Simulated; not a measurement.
**La₃Cu₃Bi₄, one structure, two calculations**

Cell: a computed structure from the Materials Project (it need not be an observed phase), atoms as given.

Space group I-43d (No. 220); a = 10.0827 Å.

| site | Wyckoff | site symmetry | x | y | z |
| --- | --- | --- | --- | --- | --- |
| La | 12b | -4.. | 0.7500 | 0.3750 | 0.5000 |
| Cu | 12a | -4.. | 0.2500 | 0.3750 | 0.0000 |
| Bi | 16c | .3. | 0.9198 | 0.0802 | 0.5802 |

One atom of each set is listed; the run and its k-mesh use a cell of 20 atoms with edges of 8.73, 8.73, 8.73 Å.

First run. All values are calculated (DFT, PBE, plane waves and PAW, scalar-relativistic, 420 eV cutoff, Γ-centred 4×4×4 k-points, Fermi–Dirac smearing 0.02 eV), not measured.

| site | V_zz (10²¹ V/m²) | η |
| --- | --- | --- |
| La | 4.55 | 0.00 |
| Cu | -0.58 | 0.00 |
| Bi | -35.6 | 0.00 |

Second run. The same atoms and settings, except that the functional is r2SCAN and the cutoff is 500 eV.

Problem. What does the second run give?

Solution. 

```csv
site,V_zz,η,change of V_zz
La,4.52,0.00,-0.03
Cu,-0.72,0.00,-0.14
Bi,-38.7,0.00,-3.11
```

The largest change of V_zz is on Bi, from -35.6 to -38.7. In per cent, |V_zz| changes by -1 on La, +24 on Cu, +9 on Bi (all sites that start above 0.5).

Spin–orbit coupling is left out, which by the program's warning shifts gradients at and beside heavy atoms such as Bi by some per cent, and by up to a factor of two.
For the first run: With a gap of 0.3 eV on this mesh, small gradients can still move by 0.1 × 10²¹ V/m² or more as the k-mesh gets denser.
For the second run: With a gap of 0.5 eV on this mesh, small gradients can still move by 0.1 × 10²¹ V/m² or more as the k-mesh gets denser.

Run times: of two timed runs behind this (inputs of 20 atoms), the shorter took 2 min of wall time and the longer 3.1 min, on one thread of Intel Xeon Platinum 8375C (Ice Lake). Launch command: `dft run input.yaml --threads 1 --pin off --max-ram 2560MiB --backend cpu --events-out ev --progress --plain --runs-dir out`. The hosts were shared with other jobs. The program was a development build.
